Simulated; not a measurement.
AgI, DFT, PBEsol, all-electron PAW with datasets made for the crystal, scalar-relativistic, run on 1 thread of Intel(R) Xeon(R) Platinum 8375C CPU @ 2.90GHz (Ice Lake) on a shared host.

The cell is COD entry 1509386, as deposited and not checked against the literature; nothing was relaxed. The listed cell was then made from it by scaling, straining or moving an atom.

Command: `dft run input.yaml --threads 1 --pin off --max-ram 3072MiB --backend cpu --events-out ev --progress --plain --runs-dir out`

```yaml
crystal:
  lattice:
    - [0.0, 3.063835, 3.0335]
    - [3.063835, 0.0, 3.0335]
    - [3.063835, 3.063835, 0.0]
  atoms:
    - { symbol: Ag, position: [0.0, 0.0, 0.0] }
    - { symbol: I, position: [0.5, 0.5, 0.5] }
kpoints:
  mp_grid: { grid: [8, 8, 8] }
scf:
  occupations: { method: fermi_dirac, width: 0.02 }
hamiltonian:
  xc: pbesol
  pseudopotentials: { kind: all_electron, datasets: crystal }
output:
  forces: true
  stress: true
  eigenvalues: true
  efg: { contact_densities: true }
```

Task: How large is the problem that the program sets up?

Result: 59 irreducible k-points, 515 plane waves at Γ, 13 bands.

Task: About how long does it take, and how much memory does it use?

Result: 7 s of wall time for 7 SCF iterations, with a peak of 0.55 GiB. Times on shared machines scatter by tens of per cent.

Task: And the same cell and mesh by frozen-core PAW, asked for forces, stress, eigenvalues, efg, write_density, write_potential, elf, on the same hardware?

Result: 5.4 s, peak memory 0.48 GiB.
